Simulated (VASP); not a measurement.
Here is a VASP 6.6.1 calculation.

File INCAR:

```
PREC = Accurate ; ENCUT = 600
EDIFF = 1E-6 ; ISMEAR = 0
SIGMA = 0.1 ; LREAL = F
LASPH = T ; NELM = 100
ALGO = Normal ; ISIF = 3
LWAVE = F ; LCHARG = F
GGA = PE ; IBRION = 2
NSW = 100 ; EDIFFG = -0.005
```

KPOINTS

```
regular mesh
0
Gamma
  14 14 14
```

File POSCAR:

```
SiRu
1.0
    2.9161240700      0.0000000000      0.0000000000
    0.0000000000      2.9161240700      0.0000000000
    0.0000000000      0.0000000000      2.9161240700
Si Ru
1 1
Direct
    0.5000000000      0.5000000000      0.5000000000
    0.0000000000      0.0000000000      0.0000000000
```

Potentials or basis: VASP PAW PBE potentials, release 64 (Si, Ru_pv).

The run is started by

```sh
$ cat potpaw_PBE.64/Si/POTCAR potpaw_PBE.64/Ru_pv/POTCAR > POTCAR
$ mpirun -np 1 vasp_std > vasp.out
```

(1) What does it give for the relaxed volume?

(2) What does it give for the relaxed cell?

(3) Predict the band gap on the k mesh.

(4) What does it give for the space group after relaxing (to 0.05 Å)?

## Answers

(1) 12.65 Å³/atom.

(2) a = 2.936 Å, b = 2.936 Å, c = 2.936 Å, α = 90.00°, β = 90.00°, γ = 90.00°.

(3) none (metal or under the smearing width).

(4) Pm-3m (No. 221).

Timing: the PBE cell relaxation behind this (2 atoms in its input) took 1.9 min of wall time on one MPI rank of AMD EPYC 7R43 (Zen 3). The host was shared with other jobs, which can slow a run.
